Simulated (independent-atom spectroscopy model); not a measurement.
Simulated for a thin foil from relativistic binary-encounter-Bethe cross sections with tabulated yields, Coster-Kronig feeding and branching; no absorption or detector response. Only a fixed set of main lines is modelled (Kα, Kβ; from Sc Lℓ, Lη, Lα, Lβ1-4,6,15, Lγ1-3; from Gd Mα and Mβ, which are rough), and Siegbahn partners within 80 eV are merged at their weighted mean. Lines under 0.5 % are left out. Conditions: 300 keV beam, spectrum up to 40 keV.

**Question.** Every element of the compound shows at least one peak. Which elements are present, and in what ratio?

```
energy (keV)  relative intensity
       0.392                43.8
       1.041                70.4
       3.045                 3.7
       3.272                 1.2
       3.443               100.0
       3.663                42.4
       3.734                17.7
       3.792                0.76
       3.905                11.8
       4.132                 5.1
       4.376                 3.5
      25.044                11.6
      25.271                21.7
      28.471                 6.1
      29.111                 1.1
```

In this model the signal per atom, relative to the largest, is 0.438 for the peak at 0.392, 0.704 for the peak at 1.041, 1.00 for the peak at 3.443.

**Answer.** NaSnN. Assignments: 0.392 N Kα1,2, 1.041 Na Kα1,2, 3.045 Sn Lℓ, 3.272 Sn Lη, 3.443 Sn Lα1,2, 3.663 Sn Lβ1, 3.734 Sn Lβ3,4, 3.792 Sn Lβ6, 3.905 Sn Lβ2,15, 4.132 Sn Lγ1, 4.376 Sn Lγ2,3, 25.044 Sn Kα2, 25.271 Sn Kα1, 28.471 Sn Kβ1,3, 29.111 Sn Kβ2. Intensity over signal per atom gives N 43.8/0.438 ≈ 100, Na 70.4/0.704 ≈ 100, Sn 100.0/1.00 ≈ 100, in the ratio 1 : 1 : 1.
